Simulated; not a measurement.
A plane-wave DFT run (scalar-relativistic PAW potentials unless the input names others): input and command.

```yaml
crystal:
  lattice:
    - [0.0, 4.3832362578, 4.3832362578]
    - [4.3832362578, 0.0, 4.3832362578]
    - [4.3832362578, 4.3832362578, 0.0]
  atoms:
    - { symbol: Sn, position: [0.0, 0.0, 0.0] }
    - { symbol: Sn, position: [0.5, 0.5, 0.5] }
    - { symbol: F, position: [0.7114233532, 0.2885766468, 0.2543553566] }
    - { symbol: F, position: [0.2543553566, 0.7456446434, 0.2885766468] }
    - { symbol: F, position: [0.2885766468, 0.7114233532, 0.7456446434] }
    - { symbol: F, position: [0.7456446434, 0.2543553566, 0.7114233532] }
    - { symbol: F, position: [0.2714660017, 0.2714660017, 0.7285339983] }
    - { symbol: F, position: [0.7285339983, 0.7285339983, 0.2714660017] }
basis:
  ecutwfc: 420
kpoints:
  mp_grid: { grid: [2, 2, 2] }
hamiltonian:
  xc: pbe
  dispersion: d3bj
scf:
  occupations: { method: gaussian, width: 0.05 }
  mixing: { algorithm: broyden, beta: 0.5 }
output:
  forces: true
  eigenvalues: true
  stress: true
```

```bash
dft run input.yaml --threads 2 --pin off --max-ram 5120MiB --backend cpu --events-out ev --progress --plain --runs-dir out
```

Abridged log:
```
Basis set: ecut = 420 eV, 3287 PW (Γ), exchange–correlation on 90×90×90 points (8 copies of the dense FFT grid, shifted against one another)
Bands: 43, of which v1, the nominal top of the filled ones, is band 35 counted from 1 (34 counted from 0)
Symmetry: 8 space group operations
k-points: 4 of 8
SCF iter   1: F=—  HF=-16901.846836 eV  |F-HF|=—  |Δ(HF+E_count)|=         —  Δρ=2.03e-3  dr2=4.90e-3  ethr=1.77e-3  ⟨swp⟩=7.5  Hψ=758  notcnv=0
SCF iter   2: F=—  HF=-16901.848151 eV  |F-HF|=—  |Δ(HF+E_count)|=   1.31e-3  Δρ=9.56e-4  dr2=8.26e-4  ethr=7.00e-6  ⟨swp⟩=2.0  Hψ=358  notcnv=0  defer=9  κ⁻¹=1.0e0(r=1)
SCF iter   3: F=—  HF=-16901.848301 eV  |F-HF|=—  |Δ(HF+E_count)|=   1.50e-4  Δρ=3.82e-4  dr2=2.19e-4  ethr=1.18e-6  ⟨swp⟩=2.0  Hψ=241  notcnv=0  defer=2  κ⁻¹=6.6e-2(r=2)
automatic band count: iteration 3 solves 40 bands in place of 43: the levels show a gap, and the empty bands left out lie too high to hold charge; the band table lists the bands solved (type scf.n_extra_bands for more)
SCF iter   4: F=—  HF=-16901.848140 eV  |F-HF|=—  |Δ(HF+E_count)|=   1.61e-4  Δρ=8.35e-5  dr2=8.87e-6  ethr=3.13e-7  ⟨swp⟩=2.0  Hψ=248  notcnv=0  defer=2  κ⁻¹=1.8e-3(r=3)
SCF iter   5: F=—  HF=-16901.848212 eV  |F-HF|=—  |Δ(HF+E_count)|=   7.23e-5  Δρ=2.46e-5  dr2=9.85e-7  ethr=1.27e-8  ⟨swp⟩=2.2  Hψ=256  notcnv=0  defer=2  κ⁻¹=4.0e-4(r=4)
SCF iter   6: F=-16901.848212 eV  HF=-16901.848213 eV  |F-HF|=8.28e-9  |Δ(HF+E_count)|=   1.17e-7  Δρ=8.45e-6  dr2=5.29e-8  ethr=1.43e-10  ⟨swp⟩=7.0  Hψ=755  notcnv=0
SCF 1 converged in 6 iterations: F = -16901.848212 eV  dr2 = 5.29e-8
SCF converged after 6 iterations
Stability not checked: this state was not tested for a lower state beside it, because the mixer in use, unlike msr1, does not test its closes by its own steps (another_mixer; see scf.mixing.algorithm and scf.lower_state_search)
Free energy (F): -16901.848212 eV
Harris-Foulkes:  -16901.848213 eV  (|F-HF|=8.28e-9)
Internal energy: -16901.848212 eV  (E = F + TS)
E sigma→0 (E₀):  -16901.848212 eV
Fermi energy:    2.352202 eV
  E_disp       = -0.610528  (pairwise vdW)
--- Forces (eV/Å), atoms counted from 1 ---
  atom   1  Sn     0.00000000     0.00000000     0.00000000
  atom   2  Sn     0.00000000     0.00000000     0.00000000
  atom   3  F      0.15567912    -0.00908830     0.00000000
  atom   4  F      0.00908830     0.15567912     0.00000000
  atom   5  F     -0.15567912     0.00908830     0.00000000
  atom   6  F     -0.00908830    -0.15567912     0.00000000
  atom   7  F      0.00000000     0.00000000     0.09977417
  atom   8  F      0.00000000     0.00000000    -0.09977417
--- Stress (GPa, compression-positive) ---
       -0.403792       0.000002       0.000000
       -0.000002      -0.403792       0.000000
        0.000000       0.000000      -0.004762
  P = ⅓ Tr σ = -0.2708 GPa (-2.708 kbar)
```

Apart from outputs and empty bands, the input differs from a reference run on usual settings in kpoints.mp_grid.grid: [6, 6, 6] → [2, 2, 2]; scf.mixing.algorithm: not typed → "broyden"; scf.mixing.beta: not typed → 0.5. The reference, at the same geometry (not necessarily relaxed), gave pressure -0.34 GPa, largest force 0.068 eV/Å, gap on the mesh 2.77 eV. This run converged in 6 SCF iterations (reference: 6) with an energy at zero smearing 6.83 meV/atom above the reference's, pressure -0.27 GPa, largest force 0.156 eV/Å, gap on the mesh 2.76 eV. Its k mesh is looser than usual, and the result moved.

It took 0.91 s on 2 threads of Arm Neoverse V2, with other jobs on the host, peak memory 0.39 GiB.